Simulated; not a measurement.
The cell is COD entry 9008064, as deposited and not checked against the literature; nothing was relaxed. It is an old determination, and later ones may differ.

Cu$_{2}$Se: DFT, PBE, all-electron LAPW, scalar-relativistic.

```yaml
crystal:
  lattice:
    - [0.0, 2.92, 2.92]
    - [2.92, 0.0, 2.92]
    - [2.92, 2.92, 0.0]
  atoms:
    - { symbol: Cu, position: [0.75, 0.75, 0.75] }
    - { symbol: Cu, position: [0.5, 0.5, 0.5] }
    - { symbol: Se, position: [0.0, 0.0, 0.0] }
kpoints:
  mp_grid: { grid: [12, 12, 12] }
  band_path:
    path:
      - [0.0, 0.0, 0.0]
      - [-0.5, -0.5, 0.0]
      - [-0.375, -0.375, 0.25]
      - [-0.375, 0.0, 0.375]
      - [0.0, 0.0, 0.0]
      - [0.0, 0.0, 0.5]
      - [-0.5, -0.25, 0.25]
      - [-0.5, -0.5, 0.0]
    npoints: 8
scf:
  occupations: { method: fermi_dirac, width: 0.05 }
hamiltonian:
  xc: pbe
  pseudopotentials: { kind: all_electron, lapw: { basis_error: 0.0005 } }
output:
  forces: true
  stress: true
  eigenvalues: true
  fatbands: true
  populations: true
  dos: { projected: true, de: 0.2, e_range: [-14, 8] }
```

Output:

```
Cu: projections on atomic orbitals take those of the free atom 1s2 2s2 2p6 3s2 3p6 3d10 4s1, of charge +0.00 (hamiltonian.pseudopotentials.projection_atoms)
Se: projections on atomic orbitals take those of the free atom 1s2 2s2 2p6 3s2 3p6 3d10 4s2 4p4, of charge +0.00 (hamiltonian.pseudopotentials.projection_atoms)
LAPW: plane waves up to 9.240 Å⁻¹, error target 5.0e-4 eV per atom; small_component_spin mean_spin; Cu in spheres of 1.264 Å, 19 of its electrons in bands, Dirac shells []; Se in spheres of 1.264 Å, 24 of its electrons in bands, Dirac shells []
Engine: dft
Pseudopotentials: kind: all_electron
Pseudopotential: Cu, LAPW, valence charge 19, Koelling and Harmon's equation, gaussian nucleus
Pseudopotential: Se, LAPW, valence charge 24, Koelling and Harmon's equation, gaussian nucleus
Functional definition: PBE
  parameter kappa = 0.804
  parameter beta = 0.06672455060314922
  exchange = pbe_x(kappa = kappa, mu = beta*pi^2/3)
  correlation = pbe_c(beta = beta)
Crystal: 3 atoms, lattice volume = 49.794 Å³
Basis set: ecut = 325.2928794911669 eV, 645 PW (Γ), exchange–correlation at level 2
Bands: 38, of which v1, the nominal top of the filled ones, is band 31 counted from 1 (30 counted from 0)
Symmetry: 24 space group operations
Space group: F-43m (ITA 216), of the structure as read, at distance tolerance 3.7e-5 Å
k-points: 72 of 1728 (time reversal used)
Non-local potential: Cu, projectors of the file, none
Non-local potential: Se, projectors of the file, none
Initial density: superposition of atomic densities (chi_scale 0.1, normalization cell, long waves kept (reshape's long-wave potential 0.00 eV rms))
Initial wavefunctions: plane waves of lowest kinetic energy (no species holds an atomic orbital)
Functional: x = pbe(κ = 0.804, μ = 0.2195149727645171), c = pbe(β = 0.06672455060314922)
iter 1 solved again at ethr=1.51e-3 eV; its pass at ethr=1.00e-1 eV (dr2=9.36e-1 eV) is discarded
SCF iter   1: F=—  HF=-156195.248499 eV  |F-HF|=—  |Δ(HF+E_count)|=         —  Δρ=3.79e-2  dr2=9.37e-1  ethr=1.51e-3  ⟨swp⟩=2.0  Hψ=17742  notcnv=0
preconditioner: auto → Kerker (q_TF=auto, 2.830 Å⁻¹)  [metal: Δε(μ)=0.031 eV  Ē_g=9.256 eV  σ=0.050 eV  W_gap=0.15  n_scr=14 (ndim 8)  ℏωp=27.8 eV  f_vac=0.075  D(μ)=0.80/eV (n_scr^D=0)]
SCF iter   2: F=—  HF=-156197.153949 eV  |F-HF|=—  |Δ(HF+E_count)|=    1.91e0  Δρ=2.45e-2  dr2=4.91e-1  ethr=1.51e-3  ⟨swp⟩=3.0  Hψ=9399  notcnv=0
preconditioner: auto → none  [insulator: Δε(μ)=0.207 eV  Ē_g=11.517 eV  σ=0.050 eV  W_gap=0.77  n_scr=14 (ndim 8)  ℏωp=27.8 eV  f_vac=0.075  D(μ)=0.14/eV (n_scr^D=0)  ε∞_Penn≈6.8]
SCF iter   3: F=—  HF=-156194.495009 eV  |F-HF|=—  |Δ(HF+E_count)|=    2.66e0  Δρ=1.16e-2  dr2=1.21e-1  ethr=7.92e-4  ⟨swp⟩=2.7  Hψ=8389  notcnv=0
SCF iter   4: F=—  HF=-156194.157402 eV  |F-HF|=—  |Δ(HF+E_count)|=   3.38e-1  Δρ=7.84e-3  dr2=3.71e-2  ethr=1.95e-4  ⟨swp⟩=3.0  Hψ=8805  notcnv=0
SCF iter   5: F=—  HF=-156194.133031 eV  |F-HF|=—  |Δ(HF+E_count)|=         —  Δρ=4.19e-3  dr2=1.20e-2  ethr=5.99e-5  ⟨swp⟩=2.0  Hψ=8029  notcnv=0
the basis was enlarged: its passes take 424.5 KiB over the memory plan, 1 of 1 planned eigensolver slots
iter 6 solved again at ethr=7.30e-7 eV; its pass at ethr=1.93e-5 eV (dr2=4.53e-4 eV) is discarded
SCF iter   6: F=—  HF=-156194.118749 eV  |F-HF|=—  |Δ(HF+E_count)|=   1.43e-2  Δρ=1.02e-3  dr2=4.52e-4  ethr=7.30e-7  ⟨swp⟩=2.0  Hψ=13348  notcnv=0
SCF iter   7: F=—  HF=-156194.118493 eV  |F-HF|=—  |Δ(HF+E_count)|=   2.56e-4  Δρ=1.37e-4  dr2=1.30e-5  ethr=7.30e-7  ⟨swp⟩=2.0  Hψ=7789  notcnv=0
SCF iter   8: F=—  HF=-156194.118500 eV  |F-HF|=—  |Δ(HF+E_count)|=   7.00e-6  Δρ=7.03e-5  dr2=4.76e-6  ethr=2.09e-8  ⟨swp⟩=2.7  Hψ=7869  notcnv=0
SCF iter   9: F=—  HF=-156194.118495 eV  |F-HF|=—  |Δ(HF+E_count)|=   4.84e-6  Δρ=1.53e-5  dr2=2.18e-7  ethr=7.68e-9  ⟨swp⟩=2.1  Hψ=7796  notcnv=0
SCF iter  10: F=-156194.118495 eV  HF=-156194.118495 eV  |F-HF|=8.92e-8  |Δ(HF+E_count)|=   1.42e-7  Δρ=5.23e-6  dr2=2.26e-8  ethr=3.52e-10  ⟨swp⟩=2.0  Hψ=7788  notcnv=0
SCF 1 converged in 10 iterations: F = -156194.118495 eV  dr2 = 2.26e-8
NSCF: frozen V_eff on 57 k-points
SCF converged after 10 iterations
Free energy (F): -156194.118495 eV
Harris-Foulkes:  -156194.118495 eV  (|F-HF|=8.92e-8)
Internal energy: -156194.114994 eV  (E = F + TS)
E sigma→0 (E₀):  -156194.116744 eV
Entropy (-TS):   -0.003501 eV (-1.167 meV/atom)
Fermi energy:    12.438010 eV
--- Per-component energies (eV) ---
  E_band       = -2400.921215
  E_kinetic    = 159306.963336
  E_xc         = -6077.627354
  E_electrostatic = -309423.450976  (all electrons and nuclei)
  E_smearing   = -0.003501  (= −TS)
  E_closure    = 0.000000  (closes the sum)
  E_atoms      = -156183.236921  (free atoms, spherical and without spin; not in F)
  Σ components = -156194.118495   (vs F -156194.118495, Δ=0.00e0)
  Basis errors (estimates in eV, not in F): energy 1.5e-4 per atom: plane waves 1.3e-4 (7.4e-5 summed), levels above the bands 3.5e-76, relativity 2.9e-8, radial functions 1.8e-5, core shells 2.9e-11; eigenvalues (radial functions only) 3.2e-7; not estimated: angular momenta, meshes, grids; target (lapw.basis_error) 5.0e-4; muffin-tin radii Cu 1.264 Å, Se 1.264 Å
--- Forces (eV/Å), atoms counted from 1 ---
  atom   1  Cu    -0.00000000     0.00000000    -0.00000000
  atom   2  Cu     0.00000000     0.00000000     0.00000000
  atom   3  Se     0.00000000    -0.00000000     0.00000000
  max |Σ_I F_I| component: 1.85e-17 eV/Å
--- Stress (GPa, compression-positive) ---
       -1.580444       0.000000      -0.000000
        0.000000      -1.580444       0.000000
       -0.000000       0.000000      -1.580444
  P = ⅓ Tr σ = -1.5804 GPa (-15.804 kbar)
--- Band table (eV; the first three rows and the last of 72) ---
  k-point 0: bands = ["-196.2008", "-135.6667", "-135.6667", "-135.6667", "-100.1327", "-99.2695", "-57.5215", "-57.5215", "-57.5215", "-56.6808", "-56.6808", "-56.6808", "-35.8727", "-35.8727", "-35.8727", "-35.8699", "-35.8699", "-1.8867", "8.1805", "8.1805", "8.1805", "9.2455", "9.2455", "10.1008", "10.1008", "10.1008", "10.7254", "10.8037", "10.8037", "12.2153", "12.2153", "12.2153", "17.7784", "17.7784", "17.7784", "20.7526", "20.7526", "20.7526"]
  k-point 1: bands = ["-196.2008", "-135.6667", "-135.6667", "-135.6667", "-100.1327", "-99.2695", "-57.5215", "-57.5215", "-57.5215", "-56.6809", "-56.6808", "-56.6808", "-35.8727", "-35.8727", "-35.8727", "-35.8699", "-35.8699", "-1.8420", "7.9671", "8.1667", "8.1667", "9.2677", "9.2677", "9.9474", "10.0839", "10.0839", "10.8021", "10.8021", "10.8302", "12.2178", "12.2178", "12.4092", "17.4344", "17.7600", "17.7600", "20.4572", "20.4572", "20.5921"]
  k-point 2: bands = ["-196.2008", "-135.6667", "-135.6667", "-135.6667", "-100.1327", "-99.2695", "-57.5215", "-57.5215", "-57.5215", "-56.6809", "-56.6808", "-56.6808", "-35.8727", "-35.8727", "-35.8727", "-35.8699", "-35.8699", "-1.7150", "7.4358", "8.1311", "8.1311", "9.3220", "9.3220", "9.7127", "10.0476", "10.0476", "10.7969", "10.7969", "10.9358", "12.2236", "12.2236", "12.8372", "16.9091", "17.5920", "17.5920", "20.2701", "20.2701", "20.3368"]
  k-point 71: bands = ["-196.2008", "-135.6667", "-135.6667", "-135.6667", "-100.1327", "-99.2695", "-57.5218", "-57.5218", "-57.5212", "-56.6813", "-56.6806", "-56.6806", "-35.8727", "-35.8726", "-35.8725", "-35.8700", "-35.8699", "-0.8827", "6.6805", "7.3283", "7.6921", "8.9466", "9.4301", "9.4385", "9.5762", "9.9906", "10.5745", "10.7130", "10.7494", "10.8677", "10.9123", "15.0247", "16.3551", "17.1873", "18.9103", "21.3787", "22.7517", "24.8917"]
--- Löwdin populations: 3 sites ---
  site symbol       q [e]
     0     Cu     28.5009
     1     Cu     28.5872
     2     Se     34.6393
  spilling = 0.002963 (of n_electrons = 92.000000)
```

populations.tsv:

```
# site	symbol	l	j	q
# orbitals = lowdin
# n_electrons = 92.000000
# spilling = 0.002963
# projection_atom_Cu: 1s2 2s2 2p6 3s2 3p6 3d10 4s1
# projection_atom_Se: 1s2 2s2 2p6 3s2 3p6 3d10 4s2 4p4
0	Cu	0_1S	-	1.999993
0	Cu	0_2S	-	1.999648
0	Cu	0_3S	-	1.990374
0	Cu	0_4S	-	0.736658
0	Cu	1_2P	-	5.999998
0	Cu	1_3P	-	5.999117
0	Cu	2_3D	-	9.775085
1	Cu	0_1S	-	1.999995
1	Cu	0_2S	-	1.999742
1	Cu	0_3S	-	1.993215
1	Cu	0_4S	-	0.718324
1	Cu	1_2P	-	5.999998
1	Cu	1_3P	-	5.999172
1	Cu	2_3D	-	9.876721
2	Se	0_1S	-	1.999998
2	Se	0_2S	-	1.999905
2	Se	0_3S	-	1.997940
2	Se	0_4S	-	1.880932
2	Se	1_2P	-	5.999998
2	Se	1_3P	-	5.999396
2	Se	1_4P	-	4.761398
2	Se	2_3D	-	9.999772
```

Timing: the run behind this (3 atoms in its input) needed 74 s (wall time) on one thread (processor not recorded). The program was a development build.
